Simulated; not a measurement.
Runs of the program on TiTe2. Symmetry: P-3m1, No. 164, trigonal system. Conventional cell: a = 3.777 Å, b = 3.777 Å, c = 6.498 Å, α = 90.00°, β = 90.00°, γ = 120.00°. Around Te (site symmetry 3m) lie 3 Ti at 2.77 Å. Ti (site symmetry -3m) has 6 Te at 2.77 Å as nearest neighbours.

```csv
task,level,potentials or basis,k mesh,cutoff (eV),smearing,basis error allowed,mesh quality,gap on the mesh (eV),pressure (GPa),largest force (eV/Å)
single point,PBE,"all-electron LAPW, scalar-relativistic",8 × 8 × 4,240,fermi-dirac 0.05 eV,0.001 eV/atom,not flagged,none,0.9,0.01
single point,PBEsol,"all-electron LAPW, scalar-relativistic",5 × 5 × 2,221,fermi-dirac 0.03 eV,0.002 eV/atom,coarse,none,-2.2,(b)
density of states,PBEsol,all-electron PAW datasets made for the crystal,8 × 8 × 4,240,fermi-dirac 0.05 eV,-,not flagged,none,-2.3,0.13
band structure,LDA,"all-electron LAPW, scalar-relativistic",8 × 8 × 4,221,fermi-dirac 0.05 eV,0.002 eV/atom,not flagged,-,-4.1,(a)
phonons,PBEsol,"all-electron LAPW, scalar-relativistic",8 × 8 × 4,237,fermi-dirac 0.05 eV,0.002 eV/atom,not flagged,none,-,0.13
band structure,PBE,"all-electron LAPW, scalar-relativistic",8 × 8 × 4,222,fermi-dirac 0.05 eV,0.002 eV/atom,not flagged,-,0.9,0.01
band structure,r2SCAN,"all-electron LAPW, scalar-relativistic",8 × 8 × 4,222,fermi-dirac 0.05 eV,0.002 eV/atom,not flagged,-,0.9,0.22
```

Alike in all rows: no spin polarisation; cell as given.

Q: Estimate the missing entries.

A: (a) 0.31; (b) 0.20.

Caveats: some runs use coarse meshes; this functional lacks dispersion, which binds the layers, so the pressure and a relaxed spacing across them are unreliable (some runs); the k mesh is thin for a metal, which can move the energy by tens of meV per atom (some runs); the program warned that the printed levels may be off, so bands, gaps and densities of states are rough (some runs); a metal's response needs a denser mesh (some runs).

A k mesh can miss the band edges, and the runs leave out spin-orbit coupling on Te.

A gap of «none» marks a metal or a gap under the smearing width.

Not every run made on this cell is shown here.

Timing: 7 timed runs behind this needed 2.8 to 96 s of wall time each (median 13 s), on 2 threads of AMD EPYC 9R14 (Zen 4) or Arm Neoverse V2. For example: PBEsol single point (3 atoms), 2.8 s; PBE single point (3 atoms), 7.1 s; LDA band structure (3 atoms), 13 s; PBE band structure (3 atoms), 13 s; r2SCAN band structure (3 atoms), 16 s; PBEsol phonon run, 96 s. Launch command of the longest: `dft run input.yaml --threads 2 --pin off --max-ram 8192MiB --backend cpu --events-out ev --progress --plain --runs-dir out`. This isn't a like-for-like benchmark. The hosts were shared, and the program was a development build.
